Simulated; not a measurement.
# TaRu: moving Ru off its site

TaRu, P4/mmm, a = 3.053 Å, c = 3.389 Å (as given, not relaxed at this level: -5.2 GPa). The structure is a COD entry; whether it is the stable form wasn't checked. The program: PBEsol, PAW, 420 eV, Γ-centred 16×16×14 mesh on 2 atoms, Gaussian smearing 0.15 eV; no spin polarisation.

```
CELL_PARAMETERS angstrom
3.05300 0.00000 0.00000
0.00000 3.05300 0.00000
0.00000 0.00000 3.38900
ATOMIC_POSITIONS crystal
Ta 0.50000 0.50000 0.50000
Ru 0.00000 0.00000 0.00000
```

Atom 2 (Ru) moves by x along the unit vector (-0.556, -0.556, -0.617), with its periodic images; all else is held. y is the free energy of the cell over the start, F the force along the path summed over the moved atoms. Symmetry makes y even in x.

| x (Å) | y (meV) | F (eV/Å) |
| --- | --- | --- |
| -0.5000 | 844.9 | 4.51 |
| -0.2500 | 165.3 | 1.43 |
| 0.0000 | 0.0 | 0.00 |
| 0.0625 | 9.4 | -0.30 |
| 0.1250 | ? | ? |
| 0.1875 | 89.4 | -1.00 |
| 0.3125 | 270.4 | -1.95 |
| 0.3750 | 411.5 | -2.59 |
| 0.4375 | 598.4 | -3.43 |

Problem. Fit y = c2 x² + c4 x⁴ to the energies of the other rows, give the force constant, and predict energy and force of the missing row.

Solution. Least squares on the rows shown. y = 2366.9 x² + 4028.6 x⁴. The force constant is 2 c2 = 4.73 eV/Å², for the cell as given, at -5.2 GPa (for all images moving together, not for a lone atom). The force −dy/dx at the missing row is -0.62 eV/Å (computed -0.63). At x = 0.1250 the fit asked for gives 38.0 meV. The run gave 38.5 meV, so the fit is 0.5 meV too low, within the rms miss on the fitted rows (1.4 meV).

Spin–orbit coupling is left out, which can shift energies with elements as heavy as these.

Run times: 9 of the runs behind this (PBEsol single point; inputs of 2 atoms) took 11 to 59 s of wall time each (median 39 s), on one thread of Arm Neoverse V2. Launch command: `dft run input.yaml --threads 1 --pin off --max-ram 2560MiB --backend cpu --events-out ev --progress --plain --runs-dir out`. The hosts were shared, so the times are rough. The program was a development build.
